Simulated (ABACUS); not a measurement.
The system is TiPbO3.

```xyz
5
Lattice="3.8796 0.0000 0.0000 0.0000 3.8796 0.0000 0.0000 0.0000 4.2859" Properties=species:S:1:pos:R:3 pbc="T T T"
Pb    0.0000    0.0000    0.5297
Ti    1.9398    1.9398    2.4966
O     1.9398    1.9398    4.2678
O     1.9398    0.0000    2.1179
O     0.0000    1.9398    2.1179
```

The cell is a database's computed one.

Base run:

- Program: ABACUS 3.10.1
- Functional: PBE
- Potentials or basis: PseudoDojo NC SR 0.4.1 PBE standard
- Cutoff: 1361 eV
- Density cutoff: 5442 eV
- Basis: TZDP LCAO (the cutoffs set its grid)
- k mesh: 7 × 7 × 6
- Occupations: fermi-dirac, width 0.05 eV
- Spin: no spin polarisation

Its results: band gap on the k mesh 1.92 eV, indirect (least direct gap 2.41 eV); pressure 3.9 GPa; largest force 0.177 eV/Å.

Q: The run is repeated on the same cell with these changes: basis from TZDP LCAO (the cutoffs set its grid) to DZP LCAO (the cutoffs set its grid). What comes out?

A: Band gap on the k mesh 1.88 eV, indirect (least direct gap 2.37 eV); pressure 5.2 GPa; largest force 0.498 eV/Å.

Caveats: the atomic orbitals were generated for these runs and aren't a published set; spin-orbit coupling is left out, which as a rule narrows the gap of such compounds by several tenths of an eV; an odd mesh through Γ misses points on the zone boundary, where band edges often lie; the basis of atomic orbitals isn't converged, which shifts pressures, moduli and gaps.

Cost: of two timed runs behind this (PBE single point; inputs of 5 atoms), the shorter took 23 s of wall time and the longer 40 s, on 4 MPI ranks of AMD EPYC 7R43 (Zen 3). Launch command: `OMP_NUM_THREADS=1 mpirun -np 4 abacus > log`. The hosts were shared with other jobs.
